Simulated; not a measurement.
## FeB2 under changes of volume

One of the cells (8.123 Å³/atom); the others are scaled copies at fixed shape and fractional positions:

```
Fe B
1.0
     3.04500    0.00000    0.00000
    -1.52250    2.63705    0.00000
     0.00000    0.00000    3.03500
Fe B
1 2
Direct
  0.00000 0.00000 0.00000
  0.66667 0.33333 0.50000
  0.33333 0.66667 0.50000
```

| Property | Result |
| --- | --- |
| Program | unnamed code |
| Functional | PBE |
| Potentials or basis | built-in PAW |
| Cutoff | 420 eV (not typed: the program's choice for these potentials) |
| k mesh | 10 × 10 × 9 |
| Occupations | fermi-dirac, width 0.05 eV |
| Spin | collinear spin, ferromagnetic start |
| Starting moments | [3.0, 0.0, 0.0] μB |

```tsv
volume (Å³/atom)	energy over the lowest point (meV/atom)	pressure (GPa)	moment (μB per cell)
7.636	0.00	-5.2	1.40
7.799	5.13	-6.4	1.91
7.961	12.98	-9.4	2.11
8.123	23.20	-11.6	2.33
8.286	?	?	?
8.448	51.73	-17.2	2.54
8.611	70.46	-19.9	2.60
```

Problem. What does the run at 8.286 Å³/atom give?

Solution. Energy over the lowest point 35.95 meV/atom; pressure -14.4 GPa; moment 2.45 μB per cell.

Worked out: A Birch-Murnaghan fit of order 3 (a polynomial in V^(-2/3)) to the other rows has no minimum within the range. It gives 36.14 meV/atom at 8.286 Å³/atom, against the run's 35.95, and -dE/dV = -14.1 GPa, against -14.4. A parabola through the other rows of the moment, of slope 0.693 μB per Å³/atom there, gives 2.50 μB, against the run's 2.45.

Energies are extrapolated to zero smearing.

Caveats: a cell with one magnetic atom can't hold antiferromagnetic order, which such compounds often take.

Time and hardware: 7 timed runs behind this (PBE single point; inputs of 3 atoms) took 5 to 7.1 s of wall time each (median 5.3 s), on one thread of Intel Xeon at 2.3 GHz. Launch command: `dft run input.yaml --threads 1 --pin off --max-ram 3584MiB --backend cpu --events-out ev --progress --plain --runs-dir out`. The hosts were shared with other jobs. The program was a development build.
